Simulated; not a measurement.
# From band curvature to drive current

Plane-wave DFT, PBEsol, scalar-relativistic PAW potentials, cutoff 420 eV, no spin-orbit coupling; no spin polarisation. Relaxed crystals whose conduction band edge is a single valley at Γ; masses by central differences along the Cartesian axes of the standard setting. A star marks a structure that wasn't matched here to a measured phase, so it may never have been made and needn't be stable; unstarred phases aren't always the most stable ones.

```csv
crystal,gap (eV),gap kind,m_x,m_y,m_z (mₑ)
AlGa₃N₄ (Pm)*,2.36,direct,0.199,0.206,0.211
GaN (P6_3mc),1.88,direct,0.173,0.173,0.156
Na₂S (Fm-3m),2.43,direct,0.28,0.28,0.28
AlIn₂N₃ (Cmc2_1)*,0.95,direct,0.121,0.124,0.124
ZnSe (F-43m),1.24,direct,0.0923,0.0923,0.0923
```

Q: Take a film 3 nm thick, normal along z, current along x, at 300 K. Work out the injection velocity, the density-of-states capacitance and the confinement shift.

A: For a non-degenerate gas v_T = √(2k_BT/πm_x) = 5.38×10⁶ cm/s ÷ √(m_x/mₑ); one valley with both spins has C_Q = e²√(m_x m_y)/πħ² = 66.9 μF/cm² × √(m_x m_y)/mₑ; hard walls lift the first subband by ħ²π²/(2m_z t²) = 376 meV nm² ÷ (t² m_z/mₑ).
| crystal | v_T (10⁷ cm/s) | C_Q (μF/cm²) | shift (meV) |
| --- | --- | --- | --- |
| AlGa₃N₄ (Pm)* | 1.21 | 13.5 | 198 |
| GaN (P6_3mc) | 1.29 | 11.6 | 268 |
| Na₂S (Fm-3m) | 1.02 | 18.7 | 149 |
| AlIn₂N₃ (Cmc2_1)* | 1.55 | 8.2 | 337 |
| ZnSe (F-43m) | 1.77 | 6.2 | 453 |

Q: With a gate oxide of 1 nm equivalent thickness (3.45 μF/cm²), which gives the most current per gate overdrive in the ballistic limit?

A: The gate capacitance is the series value C_G = 1/(1/C_ox + 1/C_Q), and the current goes as C_G v_T: ZnSe (F-43m) 1.00, AlIn₂N₃ (Cmc2_1)* 0.96, GaN (P6_3mc) 0.88, AlGa₃N₄ (Pm)* 0.85, Na₂S (Fm-3m) 0.76 (relative). For an isotropic mass C_G v_T peaks where C_Q = C_ox, at about 0.05 mₑ. This measure doesn't part those within 10 % of the top value: ZnSe (F-43m), AlIn₂N₃ (Cmc2_1)*. C_Q is the degenerate value and v_T the non-degenerate one; at high drain bias only forward-going states fill, which halves C_Q, while degeneracy raises the velocity, so values within about 10 % of each other aren't ranked. Scattering and the charge centroid are left out, and so are side valleys, which confinement lifts less and can make the lowest. Compounds of alkali metals are ruled out in practice, since their ions drift in the gate field. Where the shift is over a third of the gap (AlIn₂N₃ (Cmc2_1)*, ZnSe (F-43m)) the band isn't parabolic that far up, so the true shift is smaller and the mass larger. Semilocal functionals give gaps too small and so, as a rule, masses too light.

Cost: about 13 core-minutes for the runs cited, on AMD EPYC 9R45 (Zen 5), Arm Neoverse N1, Arm Neoverse V2 (shared hosts).